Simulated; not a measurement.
The system is MgNi3C.

```
CELL_PARAMETERS angstrom
3.80890 0.00000 0.00000
0.00000 3.80890 0.00000
0.00000 0.00000 3.80890
ATOMIC_POSITIONS crystal
Ni 0.50000 0.50000 0.00000
Ni 0.50000 0.00000 0.50000
Ni 0.00000 0.50000 0.50000
Mg 0.00000 0.00000 0.00000
C 0.50000 0.50000 0.50000
```

```yaml
Program: an electronic-structure code
Task: relaxation of cell and atoms
Functional: PBEsol
Dispersion: D4
Potentials_or_basis: built-in PAW
Cutoff: "420 eV (not typed: the program's choice for these potentials)"
k_mesh: 7 × 7 × 7
Occupations: fermi-dirac, width 0.05 eV
Spin: collinear spin, ferromagnetic start
Starting_moments: "[1.0, 1.0, 1.0, 0.0, 0.0] μB"
```

At the start: volume 11.05 Å³/atom.

Task: How do energy, volume and symmetry change on relaxing?

Result: It ends after 5 steps and the volume is 10.60 Å³/atom (-4.1 %); space group Pm-3m (No. 221, to 0.05 Å); moment 0.00 μB per cell.

Step by step:
| step | energy change (eV) | largest force (eV/Å) | volume (Å³) |
| --- | --- | --- | --- |
| 1 | 0.0000 | 0.0000 | 55.26 |
| 2 | -0.0444 | 0.0000 | 54.06 |
| 3 | -0.0585 | 0.0000 | 52.90 |
| 4 | -0.0585 | 0.0000 | 52.99 |
| 5 | -0.0566 | 0.0000 | 52.99 |

Final structure:
```yaml
crystal:
  lattice:
    - [3.75596, 0.00000, 0.00000]
    - [0.00000, 3.75596, 0.00000]
    - [0.00000, 0.00000, 3.75596]
  atoms:
    - { symbol: Ni, position: [0.50000, 0.50000, 0.00000] }
    - { symbol: Ni, position: [0.50000, 0.00000, 0.50000] }
    - { symbol: Ni, position: [0.00000, 0.50000, 0.50000] }
    - { symbol: Mg, position: [0.00000, 0.00000, 0.00000] }
    - { symbol: C, position: [0.50000, 0.50000, 0.50000] }
```

Caveat: the plane-wave basis is chosen anew once the cell has moved, so the energies of steps on either side of that aren't comparable; the PAW data sets come from PBE, with cores solved anew for the run's functional, which leaves a small shift of forces and pressure; the starting moments weren't kept.

Time and hardware: the PBEsol+D4 cell relaxation behind this (5 atoms in its input) took 12 s (wall time) on 2 threads of Intel Xeon 6975P-C (Granite Rapids), with a peak memory of 0.45 GiB. Launch command: `dft run input.yaml --threads 2 --pin off --max-ram 5632MiB --backend cpu --events-out ev --progress --plain --runs-dir out`. The host was shared with other jobs. The program was a development build.
